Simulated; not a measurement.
What is wrong with this input? (SnAu₅)

The input below was meant for crystalline SnAu₅, with r2SCAN, plane waves and PAW.

```yaml
crystal:
  lattice:
    - [2.5459997064, 1.4699336158, 4.77767]
    - [-2.5459997064, 1.4699336158, 4.77767]
    - [0.0, -2.9398672317, 4.77767]
  atoms:
    - { symbol: Sn, position: [0.0, 0.0, 0.0] }
    - { symbol: Au, position: [0.6693, 0.6693, 0.6693] }
    - { symbol: Au, position: [0.3307, 0.3307, 0.3307] }
    - { symbol: Au, position: [0.5, 0.17365, 0.82635] }
    - { symbol: Au, position: [0.82635, 0.5, 0.17365] }
    - { symbol: Au, position: [0.17365, 0.82635, 0.5] }
basis:
  ecutwfc: 500
kpoints:
  mp_grid: { grid: [12, 12, 12] }
hamiltonian:
  xc: r2scan
scf:
  occupations: { method: fixed }
output:
  forces: true
  stress: true
  eigenvalues: true
```

Command:

```bash
dft run input.yaml --threads 1 --pin off --max-ram 2560MiB --backend cpu --events-out ev --progress --plain --runs-dir out
```

From the log:

```text
Error: inconsistent input (scf.occupations.method, magnetization): a σ = 0 step fill (method: fixed, or a smearing width below the step floor) cannot realise an odd electron count (109) without a locked total moment — the per-k integer fill puts the same N_el/2 bands in each spin channel …
```

Question: Name the fault and the cure.

Answer: The fault is fixed occupations on a metal. Without a lock, fixed occupations put as many bands into one spin channel as into the other, which a net moment or an odd electron count rules out, and in a metal no fixed count holds at every k-point. The cure is a smearing.

Mended input, as a difference:

```diff
 scf:
-  occupations: { method: fixed }
+  occupations: { method: gaussian, width: 0.1 }
```

With the mended input the run converges and gives a largest force of 0.107 eV/Å, no gap.

Time of the mended run: 9.6 min on 1 thread of AMD EPYC (Zen 3) (shared host), peak memory 1.5 GiB.